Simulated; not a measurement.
# YCoC (P4_2/mmc): convergence with wavefunction cutoff

Aim: find how far wavefunction cutoff must go before the results for YCoC settle, at LDA. This setting moves, with any that are tied to it; all else stays.

Program: an electronic-structure code. These are calculated values, not measurements. Logs are shortened: lines on timing, memory, paths and dates and some standing lists are left out, and cuts for length are marked.

## 1. The structure

The structure is tetragonal, space group P4_2/mmc (No. 131). The conventional cell has a = 3.627 Å, b = 3.627 Å, c = 6.915 Å, α = 90.00°, β = 90.00°, γ = 90.00°. Y (site symmetry -4m2) has 4 C at 2.51 Å as nearest neighbours. Around Co (site symmetry mmm) lie 2 C at 1.81 Å. C (site symmetry mmm) is surrounded by 2 Co at 1.81 Å.

The cell comes from a database or a generator and needn't be the stable form of this composition.

## 2. With wavefunction cutoff 200 eV

input.yaml reads:

```yaml
crystal:
  lattice:
    - [3.627138, 0.0, 0.0]
    - [0.0, 3.627138, 0.0]
    - [0.0, 0.0, 6.91468143]
  atoms:
    - { symbol: "Y", position: [0.0, 0.0, 0.25] }
    - { symbol: "Y", position: [0.0, 0.0, 0.75] }
    - { symbol: Co, position: [0.5, 0.5, 0.5], spin: 2.0 }
    - { symbol: Co, position: [0.5, 0.5, 0.0], spin: 2.0 }
    - { symbol: C, position: [0.0, 0.5, 0.0] }
    - { symbol: C, position: [0.5, 0.0, 0.5] }
hamiltonian:
  xc: lda
  pseudopotentials: { kind: paw }
magnetization:
  spin_polarized: true
kpoints:
  mp_grid: { grid: [6, 6, 4] }
scf:
  occupations: { method: gaussian, width: 0.1 }
output:
  forces: true
  stress: true
  eigenvalues: true
basis:
  ecutwfc: "200 eV"
```

Potentials or basis: built-in PAW.

Command:

```
$ dft run input.yaml --threads 2 --pin off --max-ram 5632MiB --backend cpu --events-out ev --progress --plain --runs-dir out
```

Wall time 5.2 s (2 threads of Arm Neoverse V1, shared host); peak memory 0.39 GiB.

What came out:

```yaml
Free_energy: -18057.2101 eV
Pressure: -0.1 GPa
Band_gap_on_the_k_mesh: none (metal or under the smearing width)
Net_moment: 0.00 μB per cell
Absolute_moment: 0.00 μB per cell
```

## 3. With wavefunction cutoff 250 eV

input.yaml: that of step 2 with these lines changed.

```diff
@@ -26,2 +26,2 @@
 basis:
-  ecutwfc: "200 eV"
+  ecutwfc: "250 eV"
```

Potentials or basis: built-in PAW.

Command:

```
$ dft run input.yaml --threads 2 --pin off --max-ram 5632MiB --backend cpu --events-out ev --progress --plain --runs-dir out
```

It took 16 s on 2 threads of Arm Neoverse V1, shared host; peak memory 0.42 GiB.

Results:

```yaml
Free_energy: -18095.4420 eV
Pressure: -9.0 GPa
Band_gap_on_the_k_mesh: none (metal or under the smearing width)
Net_moment: 0.00 μB per cell
Absolute_moment: 0.00 μB per cell
```

## 4. With wavefunction cutoff 300 eV

input.yaml: that of step 3 with these lines changed.

```diff
@@ -26,2 +26,2 @@
 basis:
-  ecutwfc: "250 eV"
+  ecutwfc: "300 eV"
```

Command:

```
$ dft run input.yaml --threads 2 --pin off --max-ram 5632MiB --backend cpu --events-out ev --progress --plain --runs-dir out
```

It took 15 s on 2 threads of Arm Neoverse V1, shared host; peak memory 0.44 GiB.

What came out:

- Free energy: -18103.2068 eV
- Pressure: -9.3 GPa
- Band gap on the k mesh: none (metal or under the smearing width)
- Net moment: 0.21 μB per cell
- Absolute moment: 0.30 μB per cell
- Site moments: Y -0.00; Co +0.11; C -0.00 μB

## 5. With wavefunction cutoff 350 eV

input.yaml: that of step 4 with these lines changed.

```diff
@@ -26,2 +26,2 @@
 basis:
-  ecutwfc: "300 eV"
+  ecutwfc: "350 eV"
```

Command:

```
$ dft run input.yaml --threads 2 --pin off --max-ram 5632MiB --backend cpu --events-out ev --progress --plain --runs-dir out
```

It took 20 s on 2 threads of Arm Neoverse V1, shared host; peak memory 0.46 GiB.

Results:

- Free energy: -18104.5537 eV
- Pressure: -9.3 GPa
- Band gap on the k mesh: none (metal or under the smearing width)
- Net moment: 0.23 μB per cell
- Absolute moment: 0.33 μB per cell
- Site moments: Y -0.01; Co +0.12; C -0.00 μB

## 6. With wavefunction cutoff 400 eV

input.yaml: that of step 5 with these lines changed.

```diff
@@ -26,2 +26,2 @@
 basis:
-  ecutwfc: "350 eV"
+  ecutwfc: "400 eV"
```

Potentials or basis: built-in PAW.

Command:

```
$ dft run input.yaml --threads 2 --pin off --max-ram 5632MiB --backend cpu --events-out ev --progress --plain --runs-dir out
```

It took 22 s on 2 threads of Arm Neoverse V1, shared host; peak memory 0.48 GiB.

It converged, with:

```
Free energy            : -18104.7424 eV
Pressure               : -9.3 GPa
Band gap on the k mesh : none (metal or under the smearing width)
Net moment             : 0.22 μB per cell
Absolute moment        : 0.32 μB per cell
Site moments           : Y -0.01; Co +0.12; C -0.00 μB
```

## 7. With wavefunction cutoff 450 eV

input.yaml: that of step 6 with these lines changed.

```diff
@@ -26,2 +26,2 @@
 basis:
-  ecutwfc: "400 eV"
+  ecutwfc: "450 eV"
```

Command:

```
$ dft run input.yaml --threads 2 --pin off --max-ram 5632MiB --backend cpu --events-out ev --progress --plain --runs-dir out
```

Run time: 30 s. Hardware: 2 threads of Arm Neoverse V1, shared host; peak memory 0.51 GiB.

The run converged. Its results:

```
Free energy            : -18104.7653 eV
Pressure               : -9.3 GPa
Band gap on the k mesh : none (metal or under the smearing width)
Net moment             : 0.22 μB per cell
Absolute moment        : 0.32 μB per cell
Site moments           : Y -0.01; Co +0.12; C -0.00 μB
```

## 8. With wavefunction cutoff 500 eV

input.yaml: that of step 7 with these lines changed.

```diff
@@ -26,2 +26,2 @@
 basis:
-  ecutwfc: "450 eV"
+  ecutwfc: "500 eV"
```

Command:

```
$ dft run input.yaml --threads 2 --pin off --max-ram 5632MiB --backend cpu --events-out ev --progress --plain --runs-dir out
```

Run time: 36 s. Hardware: 2 threads of Arm Neoverse V1, shared host; peak memory 0.53 GiB.

Results (log left out):

```
Free energy            : -18104.7687 eV
Pressure               : -9.3 GPa
Band gap on the k mesh : none (metal or under the smearing width)
Net moment             : 0.22 μB per cell
Absolute moment        : 0.32 μB per cell
Site moments           : Y -0.01; Co +0.12; C -0.00 μB
```

## 9. With wavefunction cutoff 600 eV

input.yaml: that of step 8 with these lines changed.

```diff
@@ -26,2 +26,2 @@
 basis:
-  ecutwfc: "500 eV"
+  ecutwfc: "600 eV"
```

Potentials or basis: built-in PAW.

Command:

```
$ dft run input.yaml --threads 2 --pin off --max-ram 5632MiB --backend cpu --events-out ev --progress --plain --runs-dir out
```

Wall time 41 s (2 threads of Arm Neoverse V1, shared host); peak memory 0.59 GiB.

The run converged. Its results:

| Property | Result |
| --- | --- |
| Free energy | -18104.7708 eV |
| Pressure | -9.3 GPa |
| Band gap on the k mesh | none (metal or under the smearing width) |
| Net moment | 0.22 μB per cell |
| Absolute moment | 0.32 μB per cell |
| Site moments | Y -0.01; Co +0.12; C -0.00 μB |

## 10. With wavefunction cutoff 800 eV

input.yaml: that of step 9 with these lines changed.

```diff
@@ -26,2 +26,2 @@
 basis:
-  ecutwfc: "600 eV"
+  ecutwfc: "800 eV"
```

Potentials or basis: built-in PAW.

Command:

```
$ dft run input.yaml --threads 2 --pin off --max-ram 5632MiB --backend cpu --events-out ev --progress --plain --runs-dir out
```

Log:

```text
Warning: RAYON_NUM_THREADS=2 ignored (pool sized by the plan → 2); use --threads N
Engine: dft, aarch64-unknown-linux-gnu
Pseudopotentials: kind: paw
Pseudopotential: Y, paw, valence charge 11, recommended cutoff 420 eV (normal), Y.paw
Pseudopotential: Co, paw, valence charge 17, recommended cutoff 420 eV (normal), Co.paw
Pseudopotential: C, paw, valence charge 4, recommended cutoff 420 eV (normal), C.paw
Functional definition: SPW92
  exchange = slater_x
  correlation = pw_c
Crystal: 6 atoms, lattice volume = 90.970 Å³
Basis set: ecut = 800 eV, 4675 PW (Γ)
Bands: 41, of which v1, the nominal top of the filled ones, is band 32 counted from 1 (31 counted from 0)
Symmetry: 16 space group operations
Space group: P42/mmc (ITA 131), of the structure as read, at distance tolerance 4.5e-5 Å
Magnetic group: BNS 131.435 (UNI 1095), of the structure as read, at distance tolerance 4.5e-5 Å
k-points: 30 of 144
Non-local potential: Y, projectors of the file, l = 0: 3, l = 1: 2, l = 2: 2, l = 3: 1
Non-local potential: Co, projectors of the file, l = 0: 3, l = 1: 2, l = 2: 3, l = 3: 1
Non-local potential: C, projectors of the file, l = 0: 2, l = 1: 2, l = 2: 1
PAW form: soft (Blöchl's): semilocal exchange-correlation on the pseudo side does not see the compensation charge
PAW frozen core: Y, regenerated for the run's functional, and the local potential with it (the file was generated under x = pbe(κ = 0.804, μ = 0.2195149727645171), c = pbe(β = 0.06672455060314922))
PAW frozen core: Co, regenerated for the run's functional, and the local potential with it (the file was generated under x = pbe(κ = 0.804, μ = 0.2195149727645171), c = pbe(β = 0.06672455060314922))
PAW frozen core: C, regenerated for the run's functional, and the local potential with it (the file was generated under x = pbe(κ = 0.804, μ = 0.2195149727645171), c = pbe(β = 0.06672455060314922))
PAW one-centre angular grid: Y, 590 points (default); XC on 64 Gauss nodes
PAW one-centre angular grid: Co, 590 points (default); XC on 64 Gauss nodes
PAW one-centre angular grid: C, 110 points (default); XC on 64 Gauss nodes
Initial density: superposition of atomic densities (chi_scale 0.1, normalization cell, long waves kept (reshape's long-wave potential 0.00 eV rms))
Starting moments: Σ|m| = 4 μB on 2 of 6 sites
Initial wavefunctions: pseudopotential atomic-orbital guess
Functional: x = slater, c = lda
SCF iter   1: F=—  HF=-18109.381051 eV  |F-HF|=—  |Δ(HF+E_count)|=         —  Δρ=1.54e-1 (↑1.54e-1 ↓4.71e-2)  dr2=2.38e1  dr2_m=3.59e0  M=1.569 μB ∫|m|=2.297 μB  β_m=0.30  ethr=3.10e-3  ⟨swp⟩=5.7  Hψ=9058  notcnv=0
Mixer restart at iter 1: flushing history
preconditioner: auto → Kerker (q_TF=auto, 2.573 Å⁻¹)  [metal: Δε(μ)=0.028 eV  Ē_g=11.432 eV  σ=0.100 eV  W_gap=0.15  n_scr=28 (ndim 8)  ℏωp=25.8 eV  f_vac=0.000  D(μ)=3.86/eV (n_scr^D=38)]
[... 42 lines left out ...]
iter 21 did not close the SCF: its close was put off for a magnetic moment that had not settled (scf_convergence_deferred on its scf_iter line)
SCF iter  21: F=-18104.774024 eV  HF=-18104.774024 eV  |F-HF|=7.41e-8  |Δ(HF+E_count)|=   1.38e-7  Δρ=9.12e-6 (↑8.13e-6 ↓9.12e-6)  dr2=7.10e-8  dr2_m=1.95e-8  M=0.224 μB ∫|m|=0.324 μB  β_m=0.88  ethr=1.56e-10  ⟨swp⟩=1.9  Hψ=6368  notcnv=0
SCF iter  22: F=-18104.774024 eV  HF=-18104.774024 eV  |F-HF|=1.02e-8  |Δ(HF+E_count)|=  9.90e-10  Δρ=2.37e-6 (↑2.08e-6 ↓2.37e-6)  dr2=1.30e-8  dr2_m=1.16e-10  M=0.224 μB ∫|m|=0.323 μB  ethr=1.11e-10  ⟨swp⟩=1.4  Hψ=6885  notcnv=0
SCF 2 converged in 22 iterations: F = -18104.774024 eV  dr2 = 1.30e-8
SCF converged after 15 iterations
Magnetization: 0.2236 μB (32.1118 up, 31.8882 down)
Absolute magnetization: 0.3233 μB (∫|ρ↑−ρ↓|, with the PAW one-centre terms)
Spin contamination: 0.0070 ħ² per cell (⟨S²⟩ above its minimum at these occupations)
Per-site moments (μB) at R_I (Å): [(-0.005315152273885145, 1.0335025719592554), (-0.005315152273885109, 1.0335025719592552), (0.11896361041721333, 0.7480972125), (0.11896361041721336, 0.7480972125), (-0.0027805717096842366, 0.7480972125), (-0.0027805717096842752, 0.7480972125)]
Free energy (F): -18104.774024 eV
Harris-Foulkes:  -18104.774024 eV  (|F-HF|=4.66e-10)
Internal energy: -18104.755388 eV  (E = F + TS)
E sigma→0 (E₀):  -18104.764706 eV
Entropy (-TS):   -0.018636 eV (-3.106 meV/atom)
Fermi energy:    11.861959 eV
--- Per-component energies (eV) ---
  E_band       = -826.290442
  E_kinetic    = 1698.766195
  E_local      = -8881.242056  (includes V_loc(G=0)·N_el)
  E_nonlocal   = 1076.333381
  E_hartree    = 3653.795473
  E_xc         = -755.846759
  E_vxc        = -927.263408  (∫ρ·V_xc dr)
  E_paw        = -8532.866211  (= ΣΔE_a)
  E_vpaw       = -1100.473174  (= ΣTr[D̂ρ^β])
  E_aug_tail   = 0.000011  (compensation charges beyond the density's cutoff)
  E_ewald      = -6365.316760
  E_core_change = 1.621338  (= ΣΔE_core)
  E_smearing   = -0.018636  (= −TS)
  E_closure    = -0.000000  (closes the sum)
  Σ components = -18104.774024   (vs F -18104.774024, Δ=0.00e0)
--- Forces (eV/Å), atoms counted from 1 ---
  atom   1  Y     -0.00000000     0.00000000    -0.00000000
  atom   2  Y      0.00000000     0.00000000     0.00000000
  atom   3  Co     0.00000000    -0.00000000    -0.00000000
  atom   4  Co     0.00000000    -0.00000000    -0.00000000
  atom   5  C      0.00000000     0.00000000     0.00000000
  atom   6  C      0.00000000    -0.00000000     0.00000000
  max |Σ_I F_I| component: 8.33e-17 eV/Å
--- Stress (GPa, compression-positive) ---
      -10.397455       0.000000      -0.000000
        0.000000     -10.397455       0.000000
       -0.000000      -0.000000      -7.163024
  P = ⅓ Tr σ = -9.3193 GPa (-93.193 kbar)
--- Band table (eV; the first three rows and the last of 60) ---
  k-point 0 ↑: bands = ["-81.9728", "-81.9726", "-46.2292", "-46.2292", "-45.4317", "-45.4284", "-45.3352", "-45.3352", "-29.6714", "-29.6314", "-10.1466", "-9.6460", "-9.6460", "-9.5837", "-9.5837", "-9.5754", "0.8588", "1.8359", "7.8895", "8.7325", "9.8029", "9.8029", "9.8330", "9.8388", "10.2388", "10.4309", "10.4309", "10.4537", "10.6034", "11.0287", "11.0287", "11.2254", "11.2254", "11.5232", "13.2144", "13.2550", "15.6186", "15.6232", "16.1802", "17.0017", "17.0236"]
  k-point 1 ↑: bands = ["-81.9727", "-81.9727", "-46.2292", "-46.2292", "-45.4312", "-45.4289", "-45.3352", "-45.3352", "-29.6656", "-29.6373", "-10.0677", "-9.6642", "-9.6377", "-9.6377", "-9.5922", "-9.5922", "1.0027", "1.6929", "7.8949", "8.4185", "9.9169", "9.9169", "10.0317", "10.2562", "10.2990", "10.4462", "10.4462", "10.4751", "10.5809", "10.8632", "10.8632", "11.2219", "11.2219", "11.3990", "13.2481", "13.3138", "15.2309", "15.3203", "16.4396", "16.9223", "16.9223"]
  k-point 2 ↑: bands = ["-81.9727", "-81.9727", "-46.2292", "-46.2292", "-45.4300", "-45.4300", "-45.3352", "-45.3352", "-29.6515", "-29.6515", "-9.8709", "-9.8709", "-9.6231", "-9.6231", "-9.6069", "-9.6069", "1.3482", "1.3482", "8.0453", "8.0453", "10.0755", "10.0755", "10.2715", "10.2715", "10.5274", "10.5274", "10.5561", "10.5561", "10.5602", "10.5602", "10.9580", "10.9580", "11.2170", "11.2170", "13.3487", "13.3487", "14.9416", "14.9416", "16.8434", "16.8434", "17.0462"]
  k-point 29 ↓: bands = ["-81.8259", "-81.8259", "-46.1188", "-46.1188", "-45.2504", "-45.2504", "-45.1960", "-45.1960", "-29.6140", "-29.6140", "-9.9334", "-9.9334", "-9.8981", "-9.8981", "-9.7598", "-9.7598", "2.8741", "2.8741", "6.7132", "6.7132", "7.9800", "7.9800", "8.3830", "8.3830", "10.0240", "10.0240", "10.9984", "10.9984", "11.7740", "11.7740", "11.9274", "11.9274", "13.1800", "13.1800", "13.8342", "13.8342", "15.3727", "15.3727", "17.1197", "17.1197", "17.4301"]
```

Run time: 54 s. Hardware: 2 threads of Arm Neoverse V1, shared host; peak memory 0.74 GiB.

Results:

- Free energy: -18104.7740 eV
- Pressure: -9.3 GPa
- Band gap on the k mesh: none (metal or under the smearing width)
- Net moment: 0.22 μB per cell
- Absolute moment: 0.32 μB per cell
- Site moments: Y -0.01; Co +0.12; C -0.00 μB

## 11. Result

| wavefunction cutoff | energy less the tightest run, at zero smearing (meV/atom) | pressure (GPa) | absolute moment (μB) | SCF cycles | CPU time (s) | peak memory (GiB) |
| --- | --- | --- | --- | --- | --- | --- |
| 200 eV | 7927.61 | -0.05 | 0.00 | 15 | 9.8 | 0.39 |
| 250 eV | 1555.07 | -9.03 | 0.00 | 50 | 31 | 0.42 |
| 300 eV | 261.20 | -9.26 | 0.30 | 35 | 28 | 0.44 |
| 350 eV | 36.72 | -9.30 | 0.33 | 38 | 38 | 0.46 |
| 400 eV | 5.28 | -9.29 | 0.32 | 39 | 43 | 0.48 |
| 450 eV | 1.46 | -9.31 | 0.32 | 40 | 57 | 0.51 |
| 500 eV | 0.90 | -9.31 | 0.32 | 39 | 69 | 0.53 |
| 600 eV | 0.54 | -9.31 | 0.32 | 39 | 80 | 0.59 |
| 800 eV | 0.00 | -9.32 | 0.32 | 37 | 100 | 0.74 |

Against the tightest run, the energy stays within 1 meV/atom from 500 eV on; the pressure stays within 0.1 GPa from 300 eV on; the absolute moment stays within 0.02 μB from 350 eV on. The tightest run that finished is the yardstick and may itself not be fully converged.

Caveats: the PAW data sets come from PBE, with cores solved anew for the run's functional, which leaves a small shift of forces and pressure; the starting moments weren't kept.
